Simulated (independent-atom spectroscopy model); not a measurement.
Simulated survey. Each area is atoms × Dirac-Hartree-Slater cross section × dipole angular factor (unpolarised light) × TPP-2M mean free path, with flat transmission and tabulated elemental binding energies, so there are no chemical shifts. The TPP-2M gap parameter is set to 0, which shortens the paths if the solid is an insulator. Listed are full shells bound by more than 14 eV, with kinetic energy above 150 eV and area above 1 % of the strongest (a doublet is listed only if both partners pass the cuts on binding and kinetic energy, and then whole if its stronger partner passes 1 %); Auger lines and the 2s levels of N, O and F are left out, and shallow levels are bands in real solids. Conditions: photon energy 1486.7 eV, 54.7° between source and analyser; density 8.555 g/cm³.

Question: Every element of the compound shows at least one peak. Which elements are present, and in what ratio?

| binding energy (eV) | relative intensity |
| --- | --- |
| 20.1 | 3.6 |
| 21.6 | 1.9 |
| 38.9 | 2.1 |
| 47.3 | 16.3 |
| 50.5 | 8.4 |
| 81.4 | 7.8 |
| 134.2 | 20.0 |
| 136.0 | 13.8 |
| 270.0 | 27.3 |
| 280.3 | 14.0 |
| 307.2 | 100.0 |
| 311.9 | 68.8 |
| 358.7 | 11.2 |
| 496.5 | 77.5 |
| 521.3 | 38.3 |
| 628.1 | 26.5 |

In this model the signal per atom, relative to the largest, is 0.547 for the peak at 270.0, 1.00 for the peak at 307.2.

Answer: SrRh₂. Assignments: 20.1 Sr 4p3/2, 21.6 Sr 4p1/2, 38.9 Sr 4s, 47.3 Rh 4p3/2, 50.5 Rh 4p1/2, 81.4 Rh 4s, 134.2 Sr 3d5/2, 136.0 Sr 3d3/2, 270.0 Sr 3p3/2, 280.3 Sr 3p1/2, 307.2 Rh 3d5/2, 311.9 Rh 3d3/2, 358.7 Sr 3s, 496.5 Rh 3p3/2, 521.3 Rh 3p1/2, 628.1 Rh 3s. Intensity over signal per atom gives Sr 27.3/0.547 ≈ 50, Rh 100.0/1.00 ≈ 100, in the ratio 1 : 2.
